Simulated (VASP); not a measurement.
Crystal: GaAgS2.

```
Ag Ga S
1.0
     4.06645   -4.06711    0.00000
     4.06645    4.06711    0.00000
    -4.05923    0.00000    5.19723
Ag Ga S
2 2 4
Direct
  0.11817 0.87225 0.50604
  0.87225 0.11817 0.00604
  0.61873 0.36928 0.50627
  0.36928 0.61873 0.00627
  0.70398 0.99457 0.25486
  0.49608 0.28294 0.75784
  0.99457 0.70398 0.75486
  0.28294 0.49608 0.25784
```

The cell comes from a database or a generator and needn't be the stable form of this composition.

```yaml
Program: VASP 6.6.1
Task: single point
Functional: PBE
Potentials_or_basis: VASP PAW PBE potentials, release 64 (Ag, Ga_d, S)
Cutoff: 520 eV
k_mesh: 5 × 5 × 5
Occupations: fermi-dirac, width 0.05 eV
Spin: no spin polarisation
```

On this cell: pressure 2.0 GPa; largest force 0.204 eV/Å; band gap on the k mesh 1.09 eV, direct.

The same run follows on a disturbed copy (atoms moved at random, drawn with an rms of 0.05 Å):

```
CELL_PARAMETERS angstrom
4.06645 -4.06711 0.00000
4.06645 4.06711 0.00000
-4.05923 0.00000 5.19723
ATOMIC_POSITIONS crystal
Ag 0.12378 0.86547 0.50787
Ag 0.87124 0.11744 0.01081
Ga 0.61794 0.37154 0.51025
Ga 0.35754 0.62288 0.00464
S 0.70740 0.00006 0.26547
S 0.50107 0.28851 0.76104
S 0.00252 0.70285 0.76232
S 0.28476 0.49872 0.26271
```

Q: What does the disturbed cell give?

A: The energy moves by +11.8 meV/atom; pressure 2.4 GPa; largest force 1.282 eV/Å; band gap on the k mesh 1.14 eV, direct.

Forces in eV/Å, atoms in the order of the input:
```
Ag   0.074  0.178  0.070
Ag   0.004  0.012  0.017
Ga   0.172 -0.060 -0.031
Ga   0.317 -1.064  0.638
S   -0.063 -0.328 -0.249
S   -0.477  0.068  0.292
S    0.103  1.136 -0.585
S   -0.129  0.058 -0.152
```

Stress tensor (GPa, compression positive):
```
 1.63 -0.04 -0.54
-0.04  3.05 -0.81
-0.54 -0.81  2.53
```

Run times: of two timed runs behind this (PBE single point; inputs of 8 atoms), the shorter took 4.5 min of wall time and the longer 7.2 min, on one MPI rank of Intel Xeon Platinum 8488C (Sapphire Rapids). Launch command: `mpirun -np 1 vasp_std > vasp.out`. The hosts were shared with other jobs, which can slow a run.
